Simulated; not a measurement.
**ZrNb: a single-point run**

The task is a single-point run on ZrNb. The structure is shown as the input types it.

Method: Kohn-Sham DFT, with the functional, basis and potentials that each input names (as first typed).

## 1. The system as given

The structure is orthorhombic, space group Cmmm (No. 65). The conventional cell has a = 3.440 Å, b = 4.879 Å, c = 4.869 Å, α = 90.00°, β = 90.00°, γ = 90.00°. Around Zr (site symmetry mmm) lie 4 Nb at 2.98 Å and 4 Zr at 2.99 Å. Nb (site symmetry mmm) is surrounded by 4 Zr at 2.98 Å and 4 Nb at 2.99 Å.

Structure file:

```
Zr Nb
1.0
     1.72019   -2.43956    0.00000
     1.72019    2.43956    0.00000
     0.00000    0.00000    4.86949
Zr Nb
1 1
Cartesian
  1.7202 0.0000 2.4347
  0.0000 0.0000 0.0000
```

## 2. Input and run

The input, input.yaml:

```yaml
crystal:
  lattice:
    - [1.720188, -2.439556, 0.0]
    - [1.720188, 2.439556, 0.0]
    - [0.0, 0.0, 4.869488]
  atoms:
    - { symbol: Zr, position: [0.5, 0.5, 0.5], spin: 0.05 }
    - { symbol: Nb, position: [0.0, 0.0, 0.0], spin: 0.05 }
magnetization:
  spin_polarized: true
  magnetic_field: 600
kpoints:
  mp_grid: { grid: [12, 12, 7] }
scf:
  occupations: { method: fermi_dirac, width: 0.1 }
  convergence: { dr2_threshold: 1.0e-10 }
  lower_state_search: "off"
  max_iter: 100
hamiltonian:
  xc: pbe
  pseudopotentials: { kind: paw }
  hubbard: { sites: [{ species: Nb, l: d, u_eff: 40.0 }] }
output:
  forces: true
  stress: true
  eigenvalues: true
```

Command:

```bash
$ dft run input.yaml --threads 1 --pin off --max-ram 3072MiB --backend cpu --events-out ev --progress --plain --runs-dir out
```

What happens when this is run?

This run ends as converged, with warnings (filled band counts differ across k points). It gives a pressure of 72 GPa, which is large; a structure far from rest gives such values too, whatever the setting.

Look at the input: hamiltonian.hubbard.sites is [{species: Nb, l: d, u_eff: 40.0}]. A U of this value distorts the shell's occupations and the levels near the Fermi energy.

To check: delete hamiltonian.hubbard.sites.

Timing: of two timed runs behind this (inputs of 2 atoms), the shorter took 18 s of wall time and the longer 52 s, on one thread of Arm Neoverse V2. The hosts were shared with other jobs. The program was a development build.
